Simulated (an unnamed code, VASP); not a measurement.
# One calculation of Ca, two programs

Contents of INCAR:

```
AGGAC = 1.0
AGGAX = 1.0
ALDAC = 0.0
ALDAX = 1.0
ALGO = Normal
EDIFF = 1E-7
EDIFFG = -0.005
ENCUT = 600
GGA = B5
IBRION = 2
ISIF = 3
ISMEAR = -1
LASPH = T
LCHARG = F
LREAL = F
LWAVE = F
NELM = 60
NSW = 40
PREC = Accurate
SIGMA = 0.05
```

Contents of KPOINTS:

```
k-points
0
Gamma
  8 8 8
```

POSCAR

```
Ca
1.0
   -2.2400000000      2.2400000000      2.2400000000
    2.2400000000     -2.2400000000      2.2400000000
    2.2400000000      2.2400000000     -2.2400000000
Ca
1
Direct
    0.0000000000      0.0000000000      0.0000000000
```

Contents of input.yaml:

```yaml
crystal:
  lattice:
    - [-2.24, 2.24, 2.24]
    - [2.24, -2.24, 2.24]
    - [2.24, 2.24, -2.24]
  atoms:
    - { symbol: Ca, position: [0.0, 0.0, 0.0] }
hamiltonian:
  xc: blyp
  pseudopotentials: { kind: paw }
kpoints:
  mp_grid: { grid: [8, 8, 8] }
scf:
  occupations: { method: fermi_dirac, width: 0.05 }
output:
  forces: true
  stress: true
  eigenvalues: true
  write_density: true
  write_potential: true
  elf: true
  volumetric_format: npy
relax:
  f_tol: 0.01
  max_steps: 40
  cell: { stress_tol: 0.05 }
```

This isn't the form of Ca at room conditions, which is fcc.

Alike in both runs: task relaxation of cell and atoms; functional BLYP; k mesh 8 × 8 × 8; occupations fermi-dirac, width 0.05 eV; no spin polarisation.

|  | VASP | unnamed code |
| --- | --- | --- |
| version | VASP 6.6.1 | unnamed code |
| potentials or method | VASP PAW PBE potentials, release 64 (Ca_sv) | unnamed-code PAW |
| plane-wave cutoff (eV) | 600 | 420 |
| valence electrons in the cell | 10 | 10 |

|  | VASP | unnamed code | unnamed code less VASP |
| --- | --- | --- | --- |
| gap on the k mesh at the Fermi level, each at its own relaxed structure (eV) | none | none | - |
| relaxed volume (Å³/atom) | 42.30 | 42.12 | -0.175 |
| relaxed cell length with the largest relative difference (Å) | 3.802 | 3.797 | -0.0052 |
| energy change over the relaxation (meV/atom) | -7 | -7 | -0.4 |

A gap of «none» marks a metal or a gap that the smearing closes.

Caveats: the PAW data sets were made with another functional, which shifts forces and pressure a little (VASP); the plane-wave basis is chosen anew once the cell has moved, so the energies of steps on either side of that aren't comparable (unnamed code); the PAW data sets come from PBE, with cores solved anew for the run's functional, which leaves a small shift of forces and pressure (unnamed code).

Run times:

|  | VASP | unnamed code |
| --- | --- | --- |
| wall time | not given | 1.8 s |
| run on | 1 core | 2 threads |
| processor | Intel Xeon 6975P-C (Granite Rapids) | Arm Neoverse V2 |
| launch command | `mpirun -np 1 vasp_std > vasp.out` | `dft run input.yaml --threads 2 --pin off --max-ram 5632MiB --backend cpu --events-out ev --progress --plain --runs-dir out` |

Each run was timed once on a shared host, so it is rough. The unnamed code's time covers its whole relaxation, of 4 steps. The unnamed code was a development build. These times show the scale of the cost.
